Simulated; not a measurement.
# TaS2 (R-3m): equation of state

How stiff is TaS2 in PBE, and what volume does it want? The cell is scaled to several volumes.

Everything below comes from runs of the program. Logs are shortened: lines on timing, memory, paths and dates and some standing lists are left out, and cuts for length are marked.

## Step 1: The crystal as given

It takes space group R-3m (No. 166, trigonal). Conventional cell: a = 3.320 Å, b = 3.320 Å, c = 18.290 Å, α = 90.00°, β = 90.00°, γ = 120.00°. Around Ta (site symmetry -3m) lie 6 S at 2.45 Å. Around S (site symmetry 3m) lie 3 Ta at 2.45 Å.

Measurements of this composition are mostly on another form, of space group No. 194.

## Step 2: Equation of state, PBE

Potentials or basis: all-electron LAPW, scalar-relativistic.

This step only gathers the single runs of the series.

Results:

| Property | Result |
| --- | --- |
| Equilibrium volume | 20.27 Å³/atom |
| Bulk modulus at fixed shape and positions | 123 GPa |
| Pressure derivative of the bulk modulus | 4.2 |

Energy against volume, from the lowest point:
```tsv
volume (Å³/atom)	energy (meV/atom)
18.235	93.89
18.623	59.30
19.011	33.40
19.399	15.38
19.787	4.47
20.175	0.00
20.563	1.36
```

Caveat: the cell was scaled at fixed shape and fractional positions, which overstates the stiffness of a crystal with free parameters, most of all of layers and chains.

Run time: the PBE equation of state behind this (3 atoms in its input) took 2.9 min (wall time) on 2 threads of Arm Neoverse V1. The host was shared, so the time is rough. The program was a development build.
